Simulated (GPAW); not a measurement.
# InP (F-43m) in GPAW: notebook

One crystal, InP, is run at these levels: PBE, LDA, PBEsol; tasks: relaxation of cell and atoms.

Program: GPAW 26.7.0. These are calculated values, not measurements. Logs are shortened: lines on timing, memory, paths and dates and some standing lists are left out, and cuts for length are marked. The log counts tension as positive stress, the text compression.

### Step 1. Starting point

Symmetry: F-43m, No. 216, cubic system. Conventional cell: a = 5.861 Å, b = 5.861 Å, c = 5.861 Å, α = 90.00°, β = 90.00°, γ = 90.00°. In (site symmetry -43m) has 4 P at 2.54 Å as nearest neighbours. P (site symmetry -43m) has 4 In at 2.54 Å as nearest neighbours.

### Step 2. Relaxation of cell and atoms, PBE

Contents of run.py:

```python
from ase.filters import FrechetCellFilter
from ase.io import read, write
from ase.optimize import BFGS
from gpaw import GPAW, PW

atoms = read('InP.xyz')

calc = GPAW(mode=PW(600),
            xc='PBE',
            kpts={'size': (8, 8, 8), 'gamma': True},
            occupations={'name': 'fermi-dirac', 'width': 0.05},
            nbands=18,
            convergence={'density': 1e-05, 'forces': 0.0001},
            maxiter=150,
            txt='gpaw.txt')
atoms.calc = calc
opt = BFGS(FrechetCellFilter(atoms), trajectory='relax.traj', logfile='-')
done = opt.run(fmax=0.02, steps=60)
calc.write('gs.gpw')
write('result.traj', atoms)
print('Converged:', done)
print('Cell:', atoms.cell.cellpar().round(4))
print('Volume:', round(atoms.get_volume(), 4))
print(atoms.get_scaled_positions().round(5))
```

Contents of InP.xyz:

```xyz
2
Lattice="0.0000000000 2.9305000000 2.9305000000 2.9305000000 0.0000000000 2.9305000000 2.9305000000 2.9305000000 0.0000000000" Properties=species:S:1:pos:R:3 pbc="T T T"
In     0.0000000000      0.0000000000      0.0000000000
P      4.3957500000      4.3957500000      4.3957500000
```

Potentials or basis: GPAW PAW data sets (gpaw-data 1.2.1), pw.

Started as:

```sh
> OMP_NUM_THREADS=1 python run.py
```

gpaw.txt:

```text
__  _  _
 | _ |_)|_||  |
 |__||  | ||/\| - 26.7.0

Input parameters:
  mode=PW(ecut=600.0),
  convergence={'density': 1e-05, 'forces': 0.0001},
  kpts=MonkhorstPack(size=(8, 8, 8), gamma=True),
  maxiter=150,
  nbands=18,
  occupations=Occupations(name='fermi-dirac', width=0.05),
  xc=XC(name='PBE')

Diagonalizing LCAO Hamiltonian
Converting LCAO to pw mode

                     P

       In

Atoms  # Å, Bohr magnetons
|   | symbol |        x |        y |        z |    initial magnetic moments |
|---|--------|----------|----------|----------|-----------------------------|
| 0 |     In | 0.000000 | 0.000000 | 0.000000 | ( 0.0000,  0.0000,  0.0000) |
| 1 |      P | 4.395750 | 4.395750 | 4.395750 | ( 0.0000,  0.0000,  0.0000) |

Unit cell  # Å
| periodic |        x |        y |        z |  lengths |    angles |
|----------|----------|----------|----------|----------|-----------|
|      yes | 0.000000 | 2.930500 | 2.930500 | 4.144353 | 60.000000 |
|      yes | 2.930500 | 0.000000 | 2.930500 | 4.144353 | 60.000000 |
|      yes | 2.930500 | 2.930500 | 0.000000 | 4.144353 | 60.000000 |

Number of symmetries: 24
Symmetry operations  # r_c * U_cc + t_c -> r_c
|    | kind |            matrix            |
|----|------|------------------------------|
|  0 |  E   |  1, 0, 0,  0, 1, 0,  0, 0, 1 |
|  1 |  σ   |  1, 0, 0,  0, 0, 1,  0, 1, 0 |
|  2 |  σ   |  1, 0,-1,  0, 1,-1,  0, 0,-1 |
|  3 |  C3  |  1, 0,-1,  0, 0,-1,  0, 1,-1 |
|  4 |  C3  |  1,-1, 0,  0,-1, 1,  0,-1, 0 |
|  5 |  σ   |  1,-1, 0,  0,-1, 0,  0,-1, 1 |
|  6 |  σ   |  0, 1, 0,  1, 0, 0,  0, 0, 1 |
|  7 |  C3  |  0, 1, 0,  0, 0, 1,  1, 0, 0 |
|  8 |  C2  |  0, 1,-1,  1, 0,-1,  0, 0,-1 |
|  9 |  S4  |  0, 1,-1,  0, 0,-1,  1, 0,-1 |
| 10 |  C3  |  0, 0, 1,  1, 0, 0,  0, 1, 0 |
| 11 |  σ   |  0, 0, 1,  0, 1, 0,  1, 0, 0 |
| 12 |  S4  |  0, 0,-1,  1, 0,-1,  0, 1,-1 |
| 13 |  C3  |  0, 0,-1,  0, 1,-1,  1, 0,-1 |
| 14 |  S4  |  0,-1, 1,  1,-1, 0,  0,-1, 0 |
| 15 |  C2  |  0,-1, 1,  0,-1, 0,  1,-1, 0 |
| 16 |  C3  |  0,-1, 0,  1,-1, 0,  0,-1, 1 |
| 17 |  S4  |  0,-1, 0,  0,-1, 1,  1,-1, 0 |
| 18 |  S4  | -1, 1, 0, -1, 0, 1, -1, 0, 0 |
| 19 |  C3  | -1, 1, 0, -1, 0, 0, -1, 0, 1 |
| 20 |  C3  | -1, 0, 1, -1, 1, 0, -1, 0, 0 |
| 21 |  S4  | -1, 0, 1, -1, 0, 0, -1, 1, 0 |
| 22 |  σ   | -1, 0, 0, -1, 1, 0, -1, 0, 1 |
| 23 |  C2  | -1, 0, 0, -1, 0, 1, -1, 1, 0 |
[... 170 lines left out ...]
|          1 |        -9.182 |     2.000 |
|          2 |        -9.182 |     2.000 |
|          3 |        -9.028 |     2.000 |
|          4 |        -9.028 |     2.000 |
|          5 |        -6.605 |     2.000 |
[... 10 lines left out ...]
|         16 |        16.132 |     0.000 |
|         17 |        16.132 |     0.000 |

Gap: 0.711 eV
Transition (v -> c):
  (s=0, k=0, n=8, [0.00, 0.00, 0.00]) -> (s=0, k=0, n=9, [0.00, 0.00, 0.00])
No difference between direct/indirect transitions

Stress tensor  # eV/Ang^3
|         x |         y |         z |
|-----------|-----------|-----------|
| -0.019000 |  0.000000 |  0.000000 |
|  0.000000 | -0.019000 |  0.000000 |
|  0.000000 |  0.000000 | -0.019000 |

Forces  # eV/Ang
|        x |       y |       z |
|----------|---------|---------|
| -0.00000 | 0.00000 | 0.00000 |  # In   0
|  0.00000 | 0.00000 | 0.00000 |  # P    1

Interpolating wave functions to new cell

                     P

       In

Atoms  # Å, Bohr magnetons
|   | symbol |         x |        y |        z |    initial magnetic moments |
|---|--------|-----------|----------|----------|-----------------------------|
| 0 |     In | -0.000000 | 0.000000 | 0.000000 | ( 0.0000,  0.0000,  0.0000) |
| 1 |      P |  4.410789 | 4.410789 | 4.410789 | ( 0.0000,  0.0000,  0.0000) |

Unit cell  # Å
| periodic |        x |         y |         z |  lengths |    angles |
|----------|----------|-----------|-----------|----------|-----------|
|      yes | 0.000000 |  2.940526 |  2.940526 | 4.158532 | 60.000000 |
|      yes | 2.940526 | -0.000000 |  2.940526 | 4.158532 | 60.000000 |
|      yes | 2.940526 |  2.940526 | -0.000000 | 4.158532 | 60.000000 |

Number of symmetries: 24
Symmetry operations  # r_c * U_cc + t_c -> r_c
|    | kind |            matrix            |
|----|------|------------------------------|
|  0 |  E   |  1, 0, 0,  0, 1, 0,  0, 0, 1 |
|  1 |  σ   |  1, 0, 0,  0, 0, 1,  0, 1, 0 |
|  2 |  σ   |  1, 0,-1,  0, 1,-1,  0, 0,-1 |
|  3 |  C3  |  1, 0,-1,  0, 0,-1,  0, 1,-1 |
|  4 |  C3  |  1,-1, 0,  0,-1, 1,  0,-1, 0 |
|  5 |  σ   |  1,-1, 0,  0,-1, 0,  0,-1, 1 |
|  6 |  σ   |  0, 1, 0,  1, 0, 0,  0, 0, 1 |
|  7 |  C3  |  0, 1, 0,  0, 0, 1,  1, 0, 0 |
|  8 |  C2  |  0, 1,-1,  1, 0,-1,  0, 0,-1 |
|  9 |  S4  |  0, 1,-1,  0, 0,-1,  1, 0,-1 |
| 10 |  C3  |  0, 0, 1,  1, 0, 0,  0, 1, 0 |
| 11 |  σ   |  0, 0, 1,  0, 1, 0,  1, 0, 0 |
| 12 |  S4  |  0, 0,-1,  1, 0,-1,  0, 1,-1 |
| 13 |  C3  |  0, 0,-1,  0, 1,-1,  1, 0,-1 |
| 14 |  S4  |  0,-1, 1,  1,-1, 0,  0,-1, 0 |
| 15 |  C2  |  0,-1, 1,  0,-1, 0,  1,-1, 0 |
| 16 |  C3  |  0,-1, 0,  1,-1, 0,  0,-1, 1 |
| 17 |  S4  |  0,-1, 0,  0,-1, 1,  1,-1, 0 |
| 18 |  S4  | -1, 1, 0, -1, 0, 1, -1, 0, 0 |
| 19 |  C3  | -1, 1, 0, -1, 0, 0, -1, 0, 1 |
| 20 |  C3  | -1, 0, 1, -1, 1, 0, -1, 0, 0 |
| 21 |  S4  | -1, 0, 1, -1, 0, 0, -1, 1, 0 |
| 22 |  σ   | -1, 0, 0, -1, 1, 0, -1, 0, 1 |
| 23 |  C2  | -1, 0, 0, -1, 0, 1, -1, 1, 0 |
[... 169 lines left out ...]
|          1 |        -9.270 |     2.000 |
|          2 |        -9.270 |     2.000 |
|          3 |        -9.121 |     2.000 |
|          4 |        -9.121 |     2.000 |
|          5 |        -6.644 |     2.000 |
[... 10 lines left out ...]
|         16 |        16.000 |     0.000 |
|         17 |        16.000 |     0.000 |

Gap: 0.655 eV
Transition (v -> c):
  (s=0, k=0, n=8, [0.00, 0.00, 0.00]) -> (s=0, k=0, n=9, [0.00, 0.00, 0.00])
No difference between direct/indirect transitions

Stress tensor  # eV/Ang^3
|         x |         y |         z |
|-----------|-----------|-----------|
| -0.014356 |  0.000000 |  0.000000 |
|  0.000000 | -0.014356 |  0.000000 |
|  0.000000 |  0.000000 | -0.014356 |

Forces  # eV/Ang
|        x |       y |        z |
|----------|---------|----------|
| -0.00000 | 0.00000 | -0.00000 |  # In   0
| -0.00000 | 0.00000 | -0.00000 |  # P    1

Interpolating wave functions to new cell

                     P

       In

Atoms  # Å, Bohr magnetons
|   | symbol |         x |         y |         z |    initial magnetic moments |
|---|--------|-----------|-----------|-----------|-----------------------------|
| 0 |     In | -0.000000 | -0.000000 | -0.000000 | ( 0.0000,  0.0000,  0.0000) |
| 1 |      P |  4.459650 |  4.459650 |  4.459650 | ( 0.0000,  0.0000,  0.0000) |

Unit cell  # Å
| periodic |         x |         y |         z |  lengths |    angles |
|----------|-----------|-----------|-----------|----------|-----------|
|      yes | -0.000000 |  2.973100 |  2.973100 | 4.204598 | 60.000000 |
|      yes |  2.973100 | -0.000000 |  2.973100 | 4.204598 | 60.000000 |
|      yes |  2.973100 |  2.973100 | -0.000000 | 4.204598 | 60.000000 |

Number of symmetries: 24
Symmetry operations  # r_c * U_cc + t_c -> r_c
|    | kind |            matrix            |
|----|------|------------------------------|
|  0 |  E   |  1, 0, 0,  0, 1, 0,  0, 0, 1 |
|  1 |  σ   |  1, 0, 0,  0, 0, 1,  0, 1, 0 |
|  2 |  σ   |  1, 0,-1,  0, 1,-1,  0, 0,-1 |
|  3 |  C3  |  1, 0,-1,  0, 0,-1,  0, 1,-1 |
|  4 |  C3  |  1,-1, 0,  0,-1, 1,  0,-1, 0 |
|  5 |  σ   |  1,-1, 0,  0,-1, 0,  0,-1, 1 |
|  6 |  σ   |  0, 1, 0,  1, 0, 0,  0, 0, 1 |
|  7 |  C3  |  0, 1, 0,  0, 0, 1,  1, 0, 0 |
|  8 |  C2  |  0, 1,-1,  1, 0,-1,  0, 0,-1 |
|  9 |  S4  |  0, 1,-1,  0, 0,-1,  1, 0,-1 |
| 10 |  C3  |  0, 0, 1,  1, 0, 0,  0, 1, 0 |
| 11 |  σ   |  0, 0, 1,  0, 1, 0,  1, 0, 0 |
| 12 |  S4  |  0, 0,-1,  1, 0,-1,  0, 1,-1 |
| 13 |  C3  |  0, 0,-1,  0, 1,-1,  1, 0,-1 |
| 14 |  S4  |  0,-1, 1,  1,-1, 0,  0,-1, 0 |
| 15 |  C2  |  0,-1, 1,  0,-1, 0,  1,-1, 0 |
| 16 |  C3  |  0,-1, 0,  1,-1, 0,  0,-1, 1 |
| 17 |  S4  |  0,-1, 0,  0,-1, 1,  1,-1, 0 |
| 18 |  S4  | -1, 1, 0, -1, 0, 1, -1, 0, 0 |
| 19 |  C3  | -1, 1, 0, -1, 0, 0, -1, 0, 1 |
| 20 |  C3  | -1, 0, 1, -1, 1, 0, -1, 0, 0 |
| 21 |  S4  | -1, 0, 1, -1, 0, 0, -1, 1, 0 |
| 22 |  σ   | -1, 0, 0, -1, 1, 0, -1, 0, 1 |
| 23 |  C2  | -1, 0, 0, -1, 0, 1, -1, 1, 0 |
[... 170 lines left out ...]
|          1 |        -9.552 |     2.000 |
|          2 |        -9.552 |     2.000 |
|          3 |        -9.418 |     2.000 |
|          4 |        -9.418 |     2.000 |
|          5 |        -6.767 |     2.000 |
[... 10 lines left out ...]
|         16 |        15.582 |     0.000 |
|         17 |        15.582 |     0.000 |

Gap: 0.476 eV
Transition (v -> c):
  (s=0, k=0, n=8, [0.00, 0.00, 0.00]) -> (s=0, k=0, n=9, [0.00, 0.00, 0.00])
No difference between direct/indirect transitions

Stress tensor  # eV/Ang^3
|         x |         y |         z |
|-----------|-----------|-----------|
| -0.000757 | -0.000000 | -0.000000 |
| -0.000000 | -0.000757 | -0.000000 |
| -0.000000 | -0.000000 | -0.000757 |

Forces  # eV/Ang
|        x |        y |       z |
|----------|----------|---------|
| -0.00000 |  0.00000 | 0.00000 |  # In   0
| -0.00000 | -0.00000 | 0.00000 |  # P    1

# Writing to gs.gpw (mode='')
```

Run time: 49 s. Hardware: 1 thread of Arm Neoverse V1, shared host; peak memory 0.19 GiB.

Results:

```yaml
Free_energy: -8.6343 eV
Relaxed_volume: 26.28 Å³/atom
Relaxed_cell: a = 4.205 Å, b = 4.205 Å, c = 4.205 Å, α = 60.00°, β = 60.00°, γ = 60.00°
Space_group_after_relaxing_to_0.05_Å: F-43m (No. 216)
Energy_gained_by_relaxing: 10.9 meV/atom
Ionic_steps: 3
Pressure_after_relaxing: 0.1 GPa
Band_gap_on_the_k_mesh: 0.48 eV, direct
```

The path:
```csv
step,energy change (eV),largest force (eV/Å),pressure (GPa),volume (Å³)
1,0.0000,0.0000,3.04,50.33
2,-0.0088,0.0000,2.30,50.85
3,-0.0218,0.0000,0.12,52.56
```

Final structure:
```
CELL_PARAMETERS angstrom
0.00000 2.97310 2.97310
2.97310 0.00000 2.97310
2.97310 2.97310 0.00000
ATOMIC_POSITIONS crystal
In 0.00000 0.00000 0.00000
P 0.75000 0.75000 0.75000
```

Caveat: the real-space grid changes only in steps as the cell moves; spin-orbit coupling is left out, which moves the levels of the heavy elements.

### Step 3. Relaxation of cell and atoms, LDA

Changes to run.py since step 2:

```diff
@@ -8,3 +8,3 @@
 calc = GPAW(mode=PW(600),
-            xc='PBE',
+            xc='LDA',
             kpts={'size': (8, 8, 8), 'gamma': True},
@@ -17,3 +17,3 @@
 opt = BFGS(FrechetCellFilter(atoms), trajectory='relax.traj', logfile='-')
-done = opt.run(fmax=0.02, steps=60)
+done = opt.run(fmax=0.01, steps=40)
 calc.write('gs.gpw')
```

InP.xyz is that of step 2.

Potentials or basis: the program's PAW data sets (release 1.2.1) made for this functional, pw.

Started as:

```sh
> OMP_NUM_THREADS=1 python run.py
```

It took 45 s on 1 thread of Arm Neoverse V1, shared host; peak memory 0.19 GiB.

Results (log left out):

- Free energy: -9.9136 eV
- Relaxed volume: 24.62 Å³/atom
- Relaxed cell: a = 4.114 Å, b = 4.114 Å, c = 4.114 Å, α = 60.00°, β = 60.00°, γ = 60.00°
- Space group after relaxing (to 0.05 Å): F-43m (No. 216)
- Energy gained by relaxing: 2.4 meV/atom
- Ionic steps: 3
- Pressure after relaxing: 0.0 GPa
- Band gap on the k mesh: 0.60 eV, direct

Step by step:
| step | energy change (eV) | largest force (eV/Å) | pressure (GPa) | volume (Å³) |
| --- | --- | --- | --- | --- |
| 1 | 0.0000 | 0.0000 | -1.48 | 50.33 |
| 2 | -0.0020 | 0.0000 | -1.15 | 50.08 |
| 3 | -0.0048 | 0.0000 | 0.03 | 49.23 |

Final structure:
```xyz
2
Lattice="0.0000 2.9090 2.9090 2.9090 0.0000 2.9090 2.9090 2.9090 0.0000" Properties=species:S:1:pos:R:3 pbc="T T T"
In    0.0000    0.0000    0.0000
P     4.3635    4.3635    4.3635
```

Levels at points of the mesh, in eV from the valence-band top:
| k point | band 6 | band 7 | band 8 | band 9 | band 10 | band 11 | band 12 | band 13 |
| --- | --- | --- | --- | --- | --- | --- | --- | --- |
| (0.00, 0.00, 0.00) | -11.72 | 0.00 | 0.00 | 0.00 | 0.60 | 3.93 | 3.93 | 3.93 |
| (0.50, 0.50, 0.00) | -9.19 | -5.97 | -2.45 | -2.45 | 1.56 | 2.12 | 9.12 | 9.54 |
| (0.50, 0.50, 0.50) | -9.88 | -5.97 | -1.03 | -1.03 | 1.36 | 4.69 | 4.69 | 6.94 |

Caveat: the real-space grid changes only in steps as the cell moves; spin-orbit coupling is left out, which moves the levels of the heavy elements.

(Continued in part 2 of 2.)
